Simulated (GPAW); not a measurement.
Runs of GPAW 26.7.0 on Pb. Symmetry: Fm-3m, No. 225, cubic system. Conventional cell: a = 4.950 Å, b = 4.950 Å, c = 4.950 Å, α = 90.00°, β = 90.00°, γ = 90.00°. Around Pb (site symmetry m-3m) lie 12 Pb at 3.50 Å. 

```tsv
level	potentials or basis	eigensolver	gap on the mesh (eV)	pressure (GPa)	relaxed volume (Å³/atom)
PBE	GPAW PAW data sets (gpaw-data 1.2.1), pw	-	none	0.1	31.62
LDA	the program's PAW data sets (release 1.2.1) made for this functional, pw	-	none	0.0	(a)
BLYP	PAW data sets generated in the run's folder for this functional, pw	davidson	none	0.0	(b)
SCAN	GPAW PAW data sets (gpaw-data 1.2.1), pw	-	none	0.0	30.51
AM05	PAW data sets generated in the run's folder for this functional, pw	-	none	0.0	29.95
revPBE	the program's PAW data sets (release 1.2.1) made for this functional, pw	-	none	0.0	32.56
TPSS	GPAW PAW data sets (gpaw-data 1.2.1), pw	davidson	none	0.0	(c)
PBEsol	PAW data sets generated in the run's folder for this functional, pw	-	none	0.0	29.77
```

Alike in all rows: task relaxation of cell and atoms; no spin polarisation; cell relaxed; k mesh 9 × 9 × 9; cutoff (eV) 600; smearing fermi-dirac 0.05 eV.

Question: Fill in the values left out.

Answer: (a) 28.86; (b) 34.36; (c) 30.61.

Caveats: the real-space grid changes only in steps as the cell moves; the PAW data sets were made with another functional, which shifts forces and pressure a little (some runs).

A k mesh can miss the band edges, and the runs leave out spin-orbit coupling on Pb.

A gap of «none» marks a metal or a gap under the smearing width.

Run times: 8 timed runs behind this took 20 to 81 s of wall time each (median 26 s), on one thread of Arm Neoverse V2. For example: PBEsol cell relaxation, 20 s; AM05 cell relaxation, 20 s; LDA cell relaxation, 21 s; revPBE cell relaxation, 30 s; TPSS cell relaxation, 73 s; SCAN cell relaxation, 81 s. Each time covers all that its run computed. The hosts were shared, so the times are rough.
